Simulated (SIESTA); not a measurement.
Wanted: the native input for a SIESTA 5.4.2 run.

```
Task                : single point
Functional          : PBE
Potentials or basis : PseudoDojo 0.4 standard (PBE files)
Basis               : DZP (energy shift 0.003 Ry; two zetas on semicore shells; d shell added on Ba)
Grid cutoff         : 800 Ry
Energy shift        : 0.003 Ry
k mesh              : 7 × 7 × 5
Occupations         : fermi-dirac, width 0.05 eV
Spin                : no spin polarisation
```

Crystal: BaF2.

```
CELL_PARAMETERS angstrom
4.45539 0.00000 0.00000
-2.22770 3.85848 0.00000
0.00000 0.00000 6.21667
ATOMIC_POSITIONS crystal
Ba 0.66667 0.33333 0.75000
Ba 0.33333 0.66667 0.25000
F 0.33333 0.66667 0.75000
F 0.66667 0.33333 0.25000
F 0.00000 0.00000 0.00000
F 0.00000 0.00000 0.50000
```

The cell comes from a database or a generator and needn't be the stable form of this composition.

One way to write it, as run:

BaF2.fdf

```
SystemName                      BaF2
SystemLabel                     BaF2
NumberOfSpecies                 2
NumberOfAtoms                   6
%block ChemicalSpeciesLabel
  1  56 Ba
  2   9 F
%endblock ChemicalSpeciesLabel

LatticeConstant                 1.0 Ang
%block LatticeVectors
     4.4553904660     0.0000000000     0.0000000000
    -2.2276952330     3.8584813274     0.0000000000
     0.0000000000     0.0000000000     6.2166700000
%endblock LatticeVectors
AtomicCoordinatesFormat         Fractional
%block AtomicCoordinatesAndAtomicSpecies
     0.6666666667     0.3333333333     0.7500000000  1  Ba
     0.3333333333     0.6666666667     0.2500000000  1  Ba
     0.3333333333     0.6666666667     0.7500000000  2  F
     0.6666666667     0.3333333333     0.2500000000  2  F
     0.0000000000     0.0000000000     0.0000000000  2  F
     0.0000000000     0.0000000000     0.5000000000  2  F
%endblock AtomicCoordinatesAndAtomicSpecies

%block kgrid.MonkhorstPack
    7   0   0  0.0
    0   7   0  0.0
    0   0   5  0.0
%endblock kgrid.MonkhorstPack
XC.Functional                   GGA
XC.Authors                      PBE
PAO.BasisSize                   DZP
PAO.EnergyShift                 0.003 Ry
Mesh.Cutoff                     800 Ry
OccupationFunction              FD
ElectronicTemperature           0.05 eV
MaxSCFIterations                120
SCF.MustConverge                false
SCF.Mixer.Method                Pulay
SCF.Mixer.Weight                0.25
SCF.Mixer.History               8
SCF.DM.Tolerance                5.0e-05
SCF.H.Tolerance                 1.0e-03 eV
WriteForces                     true
Charge.Mulliken                 end
Charge.Hirshfeld                end
Charge.Voronoi                  end
SaveRho                         true
SaveElectrostaticPotential      true
%block PAO.Basis
  Ba 5
  n=5 0 2
    4.395 0.000
  n=6 0 2
    9.500 0.000
  n=5 1 2
    5.243 0.000
  n=6 1 1
    9.500
  n=5 2 1
    7.000
%endblock PAO.Basis
```

Potentials or basis: PseudoDojo 0.4 standard (PBE files), DZP (energy shift 0.003 Ry; two zetas on semicore shells; d shell added on Ba).

Command:

```bash
$ siesta BaF2.fdf > BaF2.out 2>&1
```

It gave:

```yaml
Pressure: -0.8 GPa
Band_gap_on_the_k_mesh: 5.79 eV, direct
Hirshfeld_charges: Ba +0.45; F -0.22, -0.23 e
Voronoi_charges: Ba +0.24; F -0.10, -0.14 e
```

Caveat: this set's barium file shifts pressures by up to 1 GPa against other sets; Mulliken charges of long-ranged orbitals can have an unphysical sign; spin-orbit coupling is left out, which moves the levels of the heavy elements; an odd mesh through Γ misses points on the zone boundary, where band edges often lie; the basis of atomic orbitals isn't converged, which shifts pressures, moduli and gaps.

Wall time 2.2 min on 1 thread of Intel(R) Xeon(R) Platinum 8259CL CPU @ 2.50GHz (Skylake/Cascade Lake) (shared host), peak memory 0.53 GiB.
